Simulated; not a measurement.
# LaGaO3 (R-3c): a single-point run

The task is a single-point run on LaGaO3 (R-3c). The structure is shown as the input types it.

Computed with an electronic-structure code (DFT r2SCAN, scalar-relativistic, plane waves, PAW, unless a step's input says otherwise).

1 further run of the same task is left out (it didn't finish).

## (1) The structure to begin with

Symmetry: R-3c, No. 167, trigonal system. Conventional cell: a = 5.531 Å, b = 5.531 Å, c = 13.352 Å, α = 90.00°, β = 90.00°, γ = 120.00°. La (site symmetry 32) has 9 O at 2.43 to 2.76 Å as nearest neighbours. Around Ga (site symmetry -3) lie 6 O at 1.97 Å. O (site symmetry 2) is surrounded by 2 Ga at 1.97 Å and 3 La at 2.43 to 2.76 Å.

Coordinates:

```
CELL_PARAMETERS angstrom
2.76534 1.59657 4.45065
-2.76534 1.59657 4.45065
0.00000 -3.19314 4.45065
ATOMIC_POSITIONS crystal
La 0.25000 0.25000 0.25000
La 0.75000 0.75000 0.75000
Ga 0.00000 0.00000 0.00000
Ga 0.50000 0.50000 0.50000
O 0.81081 0.68919 0.25000
O 0.25000 0.81081 0.68919
O 0.68919 0.25000 0.81081
O 0.18919 0.31081 0.75000
O 0.75000 0.18919 0.31081
O 0.31081 0.75000 0.18919
```

## (2) The calculation

input.yaml reads:

```yaml
crystal:
  lattice:
    - [2.765337271234, 1.596568217964, 4.450646969294]
    - [-2.765337271234, 1.596568217964, 4.450646969294]
    - [0.0, -3.193136435877, 4.450646969312]
  atoms:
    - { symbol: La, position: [0.25, 0.25, 0.25] }
    - { symbol: La, position: [0.75, 0.75, 0.75] }
    - { symbol: Ga, position: [0.0, 0.0, 0.0] }
    - { symbol: Ga, position: [0.5, 0.5, 0.5] }
    - { symbol: O, position: [0.8108087794, 0.6891912206, 0.25] }
    - { symbol: O, position: [0.25, 0.8108087794, 0.6891912206] }
    - { symbol: O, position: [0.6891912206, 0.25, 0.8108087794] }
    - { symbol: O, position: [0.1891912206, 0.3108087794, 0.75] }
    - { symbol: O, position: [0.75, 0.1891912206, 0.3108087794] }
    - { symbol: O, position: [0.3108087794, 0.75, 0.1891912206] }
basis:
  ecutwfc: 500
  ecutrho_ratio: 4
kpoints:
  mp_grid: { grid: [4, 4, 4] }
hamiltonian:
  xc: r2scan
scf:
  occupations: { method: gaussian, width: 0.05 }
  mixing: { algorithm: anderson, beta: 0.005, ndim: 1 }
  max_iter: 80
output:
  forces: true
  stress: true
```

Command:

```bash
$ dft run input.yaml --threads 4 --pin off --max-ram 8192MiB --backend cpu --events-out ev --progress --plain --runs-dir out
```

What happens when this is run?

The run converged and reported no error. Convergence says nothing about whether the input makes sense.

Look at the input: scf.mixing.algorithm is anderson; scf.mixing.beta is 0.005; scf.mixing.ndim is 1. The risk: mixing too weak. The residual crept for many cycles and then fell at once, which so weak a step can't do by itself: the program changed its mixing. Several mixing settings were changed at once, so this run can't tell how much each is to blame.

The test: delete scf.mixing.algorithm, scf.mixing.beta and scf.mixing.ndim (the default then holds).

Run times: of two timed runs behind this (inputs of 10 atoms), the shorter took 8 s of wall time and the longer 12 s, on 4 threads of Intel Xeon 6975P-C (Granite Rapids). Of these: r2SCAN single point, 8 s. The hosts were shared, so the times are rough. The program was a development build.
